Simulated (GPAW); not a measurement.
Runs of GPAW 26.7.0 on Sr3SnO. Symmetry: Pm-3m, No. 221, cubic system. Conventional cell: a = 5.120 Å, b = 5.120 Å, c = 5.120 Å, α = 90.00°, β = 90.00°, γ = 90.00°. Around Sn (site symmetry m-3m) lie 12 Sr at 3.62 Å. Around Sr (site symmetry 4/mmm) lie 2 O at 2.56 Å. Around O (site symmetry m-3m) lie 6 Sr at 2.56 Å. 

```tsv
level	potentials or basis	eigensolver	V0 of scaled cells (Å³/atom)	B0 (GPa)
AM05+D4	PAW data sets generated in the run's folder for this functional, pw	-	(b)	49
optPBE-vdW	GPAW PAW data sets (gpaw-data 1.2.1), pw	-	(a)	46
PBEsol+D3	PAW data sets generated in the run's folder for this functional, pw	-	25.93	51
BLYP+D3(BJ)	PAW data sets generated in the run's folder for this functional, pw	davidson	26.38	(c)
LDA	the program's PAW data sets (release 1.2.1) made for this functional, pw	-	25.51	55
```

Alike in all rows: task equation of state; no spin polarisation; cell as given; k mesh 4 × 4 × 4; cutoff (eV) 800; smearing fermi-dirac 0.05 eV.

Fill in the values left out.

(a) 27.84; (b) 26.41; (c) 50.

Caveats: the PAW data sets were made with another functional, which shifts forces and pressure a little (some runs).

Runs at the PBE level aren't shown here.

Wall-clock times with 5 atoms in the input: BLYP+D3(BJ) equation of state, 6.1 min; LDA equation of state, 6.8 min; PBEsol+D3 equation of state, 7 min; AM05+D4 equation of state, 7.2 min; optPBE-vdW equation of state, 7.4 min. They ran on one thread of Arm Neoverse V1. This isn't a like-for-like benchmark. The hosts were shared with other jobs, which can slow a run.
